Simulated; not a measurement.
# BaTeMo2O9, one structure, two calculations

Cell: a refined structure from the COD whose atoms were relaxed with PBE, the cell held.

Space group P2_1 (No. 4); a = 5.5346, b = 7.4562, c = 8.8342 Å, β = 90.90°.

| site | Wyckoff | site symmetry | x | y | z |
| --- | --- | --- | --- | --- | --- |
| Ba | 2a | 1 | 0.2732 | 0.7468 | 0.0666 |
| Te | 2a | 1 | 0.6236 | 0.5102 | 0.4205 |
| Mo5 | 2a | 1 | 0.2219 | 0.2726 | 0.2280 |
| Mo7 | 2a | 1 | 0.7856 | 0.9513 | 0.3244 |
| O9 | 2a | 1 | 0.2905 | 0.4307 | 0.4422 |
| O11 | 2a | 1 | 0.5379 | 0.7307 | 0.3285 |
| O13 | 2a | 1 | 0.5541 | 0.5916 | 0.6306 |
| O15 | 2a | 1 | 0.5069 | 0.3921 | 0.1937 |
| O17 | 2a | 1 | 0.0157 | 0.4351 | 0.1656 |
| O19 | 2a | 1 | 0.2185 | 0.1187 | 0.0787 |
| O21 | 2a | 1 | 0.9661 | 0.1568 | 0.3573 |
| O23 | 2a | 1 | 0.0177 | 0.7948 | 0.3300 |
| O25 | 2a | 1 | 0.7090 | 0.9689 | 0.1311 |

One atom of each set is listed.

First run. The numbers come from a DFT calculation (PBE, plane waves and PAW, scalar-relativistic, 420 eV cutoff, Γ-centred 4×3×3 k-points, Fermi–Dirac smearing 0.02 eV).

```
site  V_zz (10²¹ V/m²)     η
  Ba              8.40  0.36
  Te             -44.1  0.30
 Mo5              6.02  0.44
 Mo7              6.63  0.96
  O9              8.55  0.95
 O11             11.21  0.50
 O13             -7.41  0.87
 O15             -3.16  0.55
 O17              2.16  0.92
 O19              2.90  0.23
 O21              4.72  0.31
 O23              3.21  0.84
 O25              2.62  0.71
```

Second run. The same atoms and settings, except that the functional is r2SCAN and the cutoff is 500 eV.

(1) What does the second run give?

## Answers

(1) 

| site | V_zz | η | change of V_zz |
| --- | --- | --- | --- |
| Ba | 8.86 | 0.35 | +0.46 |
| Te | -46.7 | 0.31 | -2.69 |
| Mo5 | 5.97 | 0.53 | -0.05 |
| Mo7 | 6.40 | 0.99 | -0.23 |
| O9 | 8.95 | 0.92 | +0.40 |
| O11 | 11.61 | 0.48 | +0.40 |
| O13 | -7.58 | 0.91 | -0.17 |
| O15 | -3.37 | 0.44 | -0.21 |
| O17 | 2.10 | 0.83 | -0.06 |
| O19 | 2.89 | 0.19 | -0.01 |
| O21 | 4.92 | 0.33 | +0.20 |
| O23 | 3.19 | 0.73 | -0.02 |
| O25 | 2.63 | 0.79 | +0.01 |

The largest change of V_zz is on Te, from -44.1 to -46.7. In per cent, |V_zz| changes by +5 on Ba, +6 on Te, -3 to -1 on Mo, -2 to +7 on O (all sites that start above 0.5).

Without spin–orbit coupling the gradients at and beside Te can be off by some per cent, at some sites by more.
For the second run: The largest force is 0.7 eV/Å, so the atoms aren't at the calculated equilibrium and relaxing them would move these values.

Of two timed runs behind this (inputs of 26 atoms), the shorter took 4.3 min of wall time and the longer 8 min, on one thread of Arm Neoverse V2. Launch command: `dft run input.yaml --threads 1 --pin off --max-ram 3072MiB --backend cpu --events-out ev --progress --plain --runs-dir out`. The hosts were shared, so the times are rough. The program was a development build.
